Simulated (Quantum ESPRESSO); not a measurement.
## EuN under changes of volume

One of the cells (15.757 Å³/atom); the others are scaled copies at fixed shape and fractional positions:

```
CELL_PARAMETERS angstrom
0.00000 2.50700 2.50700
2.50700 0.00000 2.50700
2.50700 2.50700 0.00000
ATOMIC_POSITIONS crystal
Eu 0.00000 0.00000 0.00000
N 0.50000 0.50000 0.50000
```

| Property | Result |
| --- | --- |
| Program | Quantum ESPRESSO 7.5 |
| Functional | PBE |
| Potentials or basis | SSSP 1.3 efficiency PBE |
| Cutoff | 816 eV |
| Density cutoff | 6531 eV |
| k mesh | 9 × 9 × 9 |
| Occupations | fermi-dirac, width 0.05 eV |
| Spin | collinear spin, ferromagnetic start |
| Starting moments | [7.0, 0.0] μB |

```csv
volume (Å³/atom),energy over the lowest point (meV/atom),pressure (GPa)
14.811,43.51,11.7
15.126,23.62,8.3
15.441,10.16,5.2
15.757,2.49,2.4
16.072,0.00,0.0
16.387,2.10,-2.3
16.702,?,?
```

Q: What does the run at 16.702 Å³/atom give?

A: Energy over the lowest point 8.34 meV/atom; pressure -4.3 GPa.

Worked out: A Birch-Murnaghan fit of order 3 (a polynomial in V^(-2/3)) to the other rows has its minimum at 16.08 Å³/atom with B0 = V·E''(V) = 119 GPa and B' = 4.7. It gives 8.33 meV/atom at 16.702 Å³/atom, against the run's 8.34, and -dE/dV = -4.1 GPa, against -4.3.

Energies are extrapolated to zero smearing.

Caveats: a cell with one magnetic atom can't hold antiferromagnetic order, which such compounds often take; without U or exact exchange the f levels are misplaced, which can close gaps and shift moments and volumes.

Time and hardware: 7 timed runs behind this (PBE single point; inputs of 2 atoms) took 89 s to 1.8 min of wall time each (median 98 s), on one thread of Arm Neoverse V2. Launch command: `OMP_NUM_THREADS=1 pw.x -in pw.in > pw.out`. The hosts were shared with other jobs.
